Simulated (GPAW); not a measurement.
# CaPd (Pm-3m) in GPAW: convergence with smearing width (eV)

Aim: find how far smearing width (eV) must go before the results for CaPd settle, at LDA. This setting moves, with any that are tied to it; all else stays.

Program: GPAW 26.7.0. These are calculated values, not measurements. Logs are shortened: lines on timing, memory, paths and dates and some standing lists are left out, and cuts for length are marked. The log counts tension as positive stress, the text compression.

### Step 1. The crystal as given

The structure is cubic, space group Pm-3m (No. 221). Conventional cell: a = 3.506 Å, b = 3.506 Å, c = 3.506 Å, α = 90.00°, β = 90.00°, γ = 90.00°. Pd (site symmetry m-3m) is surrounded by 8 Ca at 3.04 Å. Ca (site symmetry m-3m) has 8 Pd at 3.04 Å as nearest neighbours.

The cell comes from a database or a generator and needn't be the stable form of this composition.

### Step 2. With smearing width (eV) 0.5

run.py reads:

```python
from ase.dft.bandgap import bandgap
from ase.io import read, write
from ase.units import GPa
from gpaw import GPAW, PW

atoms = read('POSCAR')

calc = GPAW(mode=PW(600),
            xc='LDA',
            kpts={'size': (8, 8, 8), 'gamma': True},
            occupations={'name': 'methfessel-paxton', 'width': 0.5, 'order': 1},
            nbands=24,
            convergence={'density': 1e-05, 'energy': 1e-05},
            maxiter=100,
            txt='gpaw.txt')
atoms.calc = calc
energy = atoms.get_potential_energy()
forces = atoms.get_forces()
stress = atoms.get_stress()
calc.write('gs.gpw')
write('result.traj', atoms)
print(f'Energy: {energy:.6f} eV')
print('Forces (eV/A):')
print(forces.round(4))
print('Stress (GPa):', (stress / GPa).round(3))
print('Fermi level:', round(calc.get_fermi_level(), 4), 'eV')
print(f'Gap: {bandgap(calc)[0]:.4f} eV, direct: {bandgap(calc, direct=True)[0]:.4f} eV')
```

POSCAR reads:

```
CaPd
1.0
    3.5056854800      0.0000000000      0.0000000000
    0.0000000000      3.5056854800      0.0000000000
    0.0000000000      0.0000000000      3.5056854800
Pd Ca
1 1
Direct
    0.5000000000      0.5000000000      0.5000000000
    0.0000000000      0.0000000000      0.0000000000
```

Potentials or basis: the program's PAW data sets (release 1.2.1) made for this functional, pw.

Launch:

```console
$ OMP_NUM_THREADS=1 python run.py
```

It took 19 s on 1 thread of Arm Neoverse V1, shared host; peak memory 0.16 GiB.

Results:

| Quantity | Value |
| --- | --- |
| Free energy | -8.8043 eV |
| Pressure | -4.3 GPa |
| Band gap on the k mesh | none (metal or under the smearing width) |

### Step 3. With smearing width (eV) 0.3

Edit run.py of step 2 so:

```diff
@@ -10,3 +10,3 @@
             kpts={'size': (8, 8, 8), 'gamma': True},
-            occupations={'name': 'methfessel-paxton', 'width': 0.5, 'order': 1},
+            occupations={'name': 'methfessel-paxton', 'width': 0.3, 'order': 1},
             nbands=24,
```

POSCAR is that of step 2.

Potentials or basis: the program's PAW data sets (release 1.2.1) made for this functional, pw.

Launch:

```console
$ OMP_NUM_THREADS=1 python run.py
```

Wall time 19 s (1 thread of Arm Neoverse V1, shared host); peak memory 0.16 GiB.

What came out:

```yaml
Free_energy: -8.7994 eV
Pressure: -4.2 GPa
Band_gap_on_the_k_mesh: none (metal or under the smearing width)
```

### Step 4. With smearing width (eV) 0.2

Edit run.py of step 3 so:

```diff
@@ -10,3 +10,3 @@
             kpts={'size': (8, 8, 8), 'gamma': True},
-            occupations={'name': 'methfessel-paxton', 'width': 0.3, 'order': 1},
+            occupations={'name': 'methfessel-paxton', 'width': 0.2, 'order': 1},
             nbands=24,
```

POSCAR is that of step 3.

Launch:

```console
$ OMP_NUM_THREADS=1 python run.py
```

Run time: 19 s. Hardware: 1 thread of Arm Neoverse V1, shared host; peak memory 0.16 GiB.

Results (log left out):

```yaml
Free_energy: -8.7973 eV
Pressure: -4.2 GPa
Band_gap_on_the_k_mesh: none (metal or under the smearing width)
```

### Step 5. With smearing width (eV) 0.15

Edit run.py of step 4 so:

```diff
@@ -10,3 +10,3 @@
             kpts={'size': (8, 8, 8), 'gamma': True},
-            occupations={'name': 'methfessel-paxton', 'width': 0.2, 'order': 1},
+            occupations={'name': 'methfessel-paxton', 'width': 0.15, 'order': 1},
             nbands=24,
```

POSCAR is that of step 4.

Launch:

```console
$ OMP_NUM_THREADS=1 python run.py
```

Wall time 19 s (1 thread of Arm Neoverse V1, shared host); peak memory 0.16 GiB.

Results (log left out):

- Free energy: -8.7964 eV
- Pressure: -4.2 GPa
- Band gap on the k mesh: none (metal or under the smearing width)

### Step 6. With smearing width (eV) 0.1

Edit run.py of step 5 so:

```diff
@@ -10,3 +10,3 @@
             kpts={'size': (8, 8, 8), 'gamma': True},
-            occupations={'name': 'methfessel-paxton', 'width': 0.15, 'order': 1},
+            occupations={'name': 'methfessel-paxton', 'width': 0.1, 'order': 1},
             nbands=24,
```

POSCAR is that of step 5.

Potentials or basis: the program's PAW data sets (release 1.2.1) made for this functional, pw.

Launch:

```console
$ OMP_NUM_THREADS=1 python run.py
```

It took 19 s on 1 thread of Arm Neoverse V1, shared host; peak memory 0.16 GiB.

The run converged. Its results:

```yaml
Free_energy: -8.7958 eV
Pressure: -4.2 GPa
Band_gap_on_the_k_mesh: none (metal or under the smearing width)
```

### Step 7. With smearing width (eV) 0.05

Edit run.py of step 6 so:

```diff
@@ -10,3 +10,3 @@
             kpts={'size': (8, 8, 8), 'gamma': True},
-            occupations={'name': 'methfessel-paxton', 'width': 0.1, 'order': 1},
+            occupations={'name': 'methfessel-paxton', 'width': 0.05, 'order': 1},
             nbands=24,
```

POSCAR is that of step 6.

Launch:

```console
$ OMP_NUM_THREADS=1 python run.py
```

Wall time 19 s (1 thread of Arm Neoverse V1, shared host); peak memory 0.16 GiB.

It converged, with:

* Free energy: -8.7959 eV
* Pressure: -4.1 GPa
* Band gap on the k mesh: none (metal or under the smearing width)

### Step 8. With smearing width (eV) 0.025

Edit run.py of step 7 so:

```diff
@@ -10,3 +10,3 @@
             kpts={'size': (8, 8, 8), 'gamma': True},
-            occupations={'name': 'methfessel-paxton', 'width': 0.05, 'order': 1},
+            occupations={'name': 'methfessel-paxton', 'width': 0.025, 'order': 1},
             nbands=24,
```

POSCAR is that of step 7.

Launch:

```console
$ OMP_NUM_THREADS=1 python run.py
```

It took 19 s on 1 thread of Arm Neoverse V1, shared host; peak memory 0.16 GiB.

The run converged. Its results:

* Free energy: -8.7959 eV
* Pressure: -4.2 GPa
* Band gap on the k mesh: none (metal or under the smearing width)

### Step 9. With smearing width (eV) 0.01

Edit run.py of step 8 so:

```diff
@@ -10,3 +10,3 @@
             kpts={'size': (8, 8, 8), 'gamma': True},
-            occupations={'name': 'methfessel-paxton', 'width': 0.025, 'order': 1},
+            occupations={'name': 'methfessel-paxton', 'width': 0.01, 'order': 1},
             nbands=24,
```

POSCAR is that of step 8.

Potentials or basis: the program's PAW data sets (release 1.2.1) made for this functional, pw.

Launch:

```console
$ OMP_NUM_THREADS=1 python run.py
```

gpaw.txt:

```text
__  _  _
 | _ |_)|_||  |
 |__||  | ||/\| - 26.7.0

Input parameters:
  mode=PW(ecut=600.0),
  convergence={'density': 1e-05, 'energy': 1e-05},
  kpts=MonkhorstPack(size=(8, 8, 8), gamma=True),
  maxiter=100,
  nbands=24,
  occupations=Occupations(name='methfessel-paxton', width=0.01, order=1),
  xc=XC(name='LDA')

Diagonalizing LCAO Hamiltonian
Converting LCAO to pw mode
   .--------.
  /|        |
 * |        |
 | |   Pd   |
 | .--------.
 |/        /
 Ca-------*

Atoms  # Å, Bohr magnetons
|   | symbol |        x |        y |        z |    initial magnetic moments |
|---|--------|----------|----------|----------|-----------------------------|
| 0 |     Pd | 1.752843 | 1.752843 | 1.752843 | ( 0.0000,  0.0000,  0.0000) |
| 1 |     Ca | 0.000000 | 0.000000 | 0.000000 | ( 0.0000,  0.0000,  0.0000) |

Unit cell  # Å
| periodic |        x |        y |        z |  lengths |    angles |
|----------|----------|----------|----------|----------|-----------|
|      yes | 3.505685 | 0.000000 | 0.000000 | 3.505685 | 90.000000 |
|      yes | 0.000000 | 3.505685 | 0.000000 | 3.505685 | 90.000000 |
|      yes | 0.000000 | 0.000000 | 3.505685 | 3.505685 | 90.000000 |

Number of symmetries: 48
Symmetry operations  # r_c * U_cc + t_c -> r_c
|    | kind |            matrix            |
|----|------|------------------------------|
|  0 |  E   |  1, 0, 0,  0, 1, 0,  0, 0, 1 |
|  1 |  σ   |  1, 0, 0,  0, 1, 0,  0, 0,-1 |
|  2 |  σ   |  1, 0, 0,  0, 0, 1,  0, 1, 0 |
|  3 |  C4  |  1, 0, 0,  0, 0, 1,  0,-1, 0 |
|  4 |  C4  |  1, 0, 0,  0, 0,-1,  0, 1, 0 |
|  5 |  σ   |  1, 0, 0,  0, 0,-1,  0,-1, 0 |
|  6 |  σ   |  1, 0, 0,  0,-1, 0,  0, 0, 1 |
|  7 |  C2  |  1, 0, 0,  0,-1, 0,  0, 0,-1 |
|  8 |  σ   |  0, 1, 0,  1, 0, 0,  0, 0, 1 |
|  9 |  C2  |  0, 1, 0,  1, 0, 0,  0, 0,-1 |
| 10 |  C3  |  0, 1, 0,  0, 0, 1,  1, 0, 0 |
| 11 |  S6  |  0, 1, 0,  0, 0, 1, -1, 0, 0 |
| 12 |  S6  |  0, 1, 0,  0, 0,-1,  1, 0, 0 |
| 13 |  C3  |  0, 1, 0,  0, 0,-1, -1, 0, 0 |
| 14 |  C4  |  0, 1, 0, -1, 0, 0,  0, 0, 1 |
| 15 |  S4  |  0, 1, 0, -1, 0, 0,  0, 0,-1 |
| 16 |  C3  |  0, 0, 1,  1, 0, 0,  0, 1, 0 |
| 17 |  S6  |  0, 0, 1,  1, 0, 0,  0,-1, 0 |
[... 142 lines left out ...]
  Backstep threshold: 4.0
  History deletion threshold: 6.0
  Fourier metric: weight=20.0, sigma=0.015

occupation numbers:
  Methfessel-Paxton:
    width: 0.0100  # eV
    order: 1

poisson solver:
  ecut: 4800.0  # eV

xc functional:
  name: None

convergence criteria:
- Maximum integral of absolute [dens]ity change: 1e-05 electrons / valence electron
- Maximum [total energy] change in last 3 cyles: 1e-05 eV / valence electron
- Maximum integral of absolute [eigenst]ate change: 4e-08 eV^2 / valence electron
maximum number of iterations: 100

SCF iterations
|iter     | |      energy | eigst |  dens |
|---------|-|-------------|-------|-------|
|iter:   1| |  -11.869069 | +0.65 |       |
|iter:   2| |  -10.140135 | -0.92 | -0.78 |
|iter:   3| |   -8.855169 | -0.98 | -0.97 |
|iter:   4| |   -8.826753 | -2.95 | -1.73 |
|iter:   5| |   -8.797624 | -3.00 | -1.83 |
|iter:   6| |   -8.796196 | -4.45 | -2.35 |
|iter:   7| |   -8.795914 | -4.57 | -2.68 |
|iter:   8| |   -8.795914 | -6.53 | -3.88 |
|iter:   9| |   -8.795914c| -7.14 | -4.03 |
|iter:  10| |   -8.795913c| -8.11c| -4.48 |
|iter:  11| |   -8.795913c| -8.47c| -4.93 |
|iter:  12| |   -8.795913c| -8.78c| -5.29c|

Converged in 12 steps
Energy contributions relative to reference atoms: (reference = -155564.490952)

Energy contributions:
  Kinetic:          -4.203846
  Coulomb:           2.864544
  Zero:             -0.843764
  External:          0.000000
  Xc:               -6.612848
  Entropy:           0.000001
  Spinorbit:         0.000000
  ----------------------------
  Free energy:      -8.795913
  Extrapolated:     -8.795913

dipole moment: (-11.606036, -11.606036, -11.606036)  # |e|*Ang

Fermi level: 6.148
Eigenvalues  # (at kpt = [0.000, 0.000, 0.000])
| band index |      eig [eV] | occ [0-2] |
|------------|---------------|-----------|
|          0 |       -43.247 |     2.000 |
|        ... |               |           |
|          5 |       -14.974 |     2.000 |
|          6 |       -14.974 |     2.000 |
|          7 |         1.082 |     2.000 |
|          8 |         3.022 |     2.000 |
|          9 |         3.022 |     2.000 |
|         10 |         4.379 |     2.000 |
[... 8 lines left out ...]
|         19 |        13.732 |     0.000 |
|         20 |        13.732 |     0.000 |
|        ... |               |           |
|         23 |        21.008 |     0.000 |

No gap
No difference between direct/indirect transitions

Forces  # eV/Ang
|       x |        y |       z |
|---------|----------|---------|
| 0.00000 |  0.00000 | 0.00000 |  # Pd   0
| 0.00000 | -0.00000 | 0.00000 |  # Ca   1

Stress tensor  # eV/Ang^3
|         x |         y |        z |
|-----------|-----------|----------|
|  0.025902 | -0.000000 | 0.000000 |
| -0.000000 |  0.025902 | 0.000000 |
|  0.000000 |  0.000000 | 0.025902 |

# Writing to gs.gpw (mode='')
```

Wall time 19 s (1 thread of Arm Neoverse V1, shared host); peak memory 0.16 GiB.

What came out:

| Property | Result |
| --- | --- |
| Free energy | -8.7959 eV |
| Pressure | -4.1 GPa |
| Band gap on the k mesh | none (metal or under the smearing width) |

### Step 10. Result

```csv
smearing width (eV),"energy less the tightest run, at zero smearing (meV/atom)",pressure (GPa),SCF cycles,CPU time (s),peak memory (GiB)
0.5,-2.71,-4.25,12,19,0.16
0.3,-0.55,-4.20,12,19,0.16
0.2,-0.09,-4.18,12,19,0.16
0.15,0.15,-4.17,12,19,0.16
0.1,0.11,-4.16,12,19,0.16
0.05,0.00,-4.15,12,19,0.16
0.025,0.01,-4.15,12,19,0.16
0.01,0.00,-4.15,12,19,0.16
```

Against the tightest run, the energy stays within 1 meV/atom from 0.3 on; the pressure stays within 0.1 GPa from 0.3 on. Narrower smearing needs a denser k mesh, so at a fixed mesh the narrowest width isn't the most accurate. The tightest run that finished is the yardstick and may itself not be fully converged.

Caveats: this smearing can pin the Fermi level at a band edge.
